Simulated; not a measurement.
Input and command of a plane-wave DFT calculation:

```yaml
crystal:
  lattice:
    - [3.8512806395, 0.0, 0.0]
    - [-1.9256403198, 3.3353068709, 0.0]
    - [0.0, 0.0, 6.3650227019]
  atoms:
    - { symbol: Si, position: [0.2943852498, 0.6666666667, 0.1100635291] }
    - { symbol: Si, position: [0.6666666667, 0.3333333333, 0.5629309399] }
    - { symbol: Si, position: [0.3333333333, 0.6666666667, 0.4370690601] }
    - { symbol: Si, position: [0.6666666667, 0.3333333333, 0.9370690601] }
basis:
  ecutwfc: 420
kpoints:
  mp_grid: { grid: [12, 12, 6] }
hamiltonian:
  xc: pbe
scf:
  occupations: { method: gaussian, width: 0.05 }
output:
  forces: true
  stress: true
  eigenvalues: true
```

```bash
dft run input.yaml --threads 2 --pin off --max-ram 5120MiB --backend cpu --events-out ev --progress --plain --runs-dir out
```

Processor: Intel(R) Xeon(R) Processor @ 2.70GHz, 2 threads, on a host shared with other jobs.

Problem. Estimate time, memory and problem size.

Solution. About 18 s on 2 threads of Intel(R) Xeon(R) Processor @ 2.70GHz, on a shared host, peak memory 0.79 GiB. It solves 12 bands at 436 k points (the mesh reduced by the symmetry that the task leaves, which can be less than the crystal's) with about 1617 plane waves, in 6 SCF iterations.
